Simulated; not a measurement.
# FeAs2 (Lollingite): properties at the relaxed cell

An exercise on one series of results from a longer session: the logs are not shown, and one member is left open.

Method: DFT PBE, scalar-relativistic, plane waves, PAW.

1 further run of the same task is left out (set aside as unsound or not needed).

## The structure to begin with

Symmetry: Pnnm, No. 58, orthorhombic system. The conventional cell has a = 5.304 Å, b = 5.988 Å, c = 2.887 Å, α = 90.00°, β = 90.00°, γ = 90.00°. Fe (site symmetry 2/m) has 6 As at 2.36 to 2.38 Å as nearest neighbours. As (site symmetry m) has 3 Fe at 2.36 to 2.38 Å and 1 As at 2.53 Å as nearest neighbours.

Structure file:

```
Fe As
1.0
     5.30409    0.00000    0.00000
     0.00000    5.98800    0.00000
     0.00000    0.00000    2.88656
Fe As
2 4
Direct
  0.00000 0.00000 0.00000
  0.50000 0.50000 0.50000
  0.17903 0.36104 0.00000
  0.82097 0.63896 0.00000
  0.67903 0.13896 0.50000
  0.32097 0.86104 0.50000
```

This cell was relaxed beforehand with the same method: volume 15.28 Å³/atom, gap on the mesh 0.29 eV.

The first run:

input.yaml reads:

```yaml
crystal:
  lattice:
    - [5.3040859579, 0.0, 0.0]
    - [0.0, 5.9879999286, 0.0]
    - [0.0, 0.0, 2.8865641392]
  atoms:
    - { symbol: Fe, position: [0.0, 0.0, 0.0] }
    - { symbol: Fe, position: [0.5, 0.5, 0.5] }
    - { symbol: As, position: [0.1790260829, 0.361041553, 0.0] }
    - { symbol: As, position: [0.8209739171, 0.638958447, 0.0] }
    - { symbol: As, position: [0.6790260829, 0.138958447, 0.5] }
    - { symbol: As, position: [0.3209739171, 0.861041553, 0.5] }
basis:
  ecutwfc: 420
kpoints:
  mp_grid: { grid: [8, 6, 12] }
hamiltonian:
  xc: pbesol
scf:
  occupations: { method: gaussian, width: 0.02 }
output:
  forces: true
  stress: true
  eigenvalues: true
relax:
  adjacent_minimum: "off"
  f_tol: 0.005
  max_steps: 50
  cell: { stress_tol: 0.05 }
```

On the command line:

```console
dft run input.yaml --threads 2 --pin off --max-ram 5120MiB --backend cpu --events-out ev --progress --plain --runs-dir out
```

Among the steps run: Relaxing with PBEsol; The cell under PBE+D3(BJ); Relaxing with LDA; Relaxing with r2SCAN.

One of the session's tables, all rows but one given; the rest of the session is left out.

It belongs to the step «Relaxed cells side by side». 

```
functional  a (Å)  b (Å)  c (Å)  volume (Å³/atom)  gap on the mesh (eV)
       PBE  5.304  5.988  2.887             15.28                  0.29
    PBEsol  5.243  5.906  2.841             14.66                  0.26
PBE+D3(BJ)  5.256  5.925  2.843             14.76                  0.31
       LDA  5.203  5.858  2.822             14.34                  0.22
    r2SCAN      ?      ?      ?                 ?                     ?
```

**Question.** Estimate the row for r2SCAN.

As computed: a (Å): 5.249; b (Å): 5.966; c (Å): 2.873; volume (Å³/atom): 15.00; gap on the mesh (eV): 0.52. In the column «a (Å)» it lies between PBEsol (5.243) and PBE+D3(BJ) (5.256).

Wall times with 6 atoms in the input, where recorded: PBE cell relaxation, 52 s; LDA cell relaxation, 63 s; PBEsol cell relaxation, 63 s; PBE+D3(BJ) cell relaxation, 66 s; r2SCAN cell relaxation, 2 min. They ran on 2 threads of Intel Xeon 6975P-C (Granite Rapids). Each time covers all that its run computed. The hosts were shared, and the program was a development build.
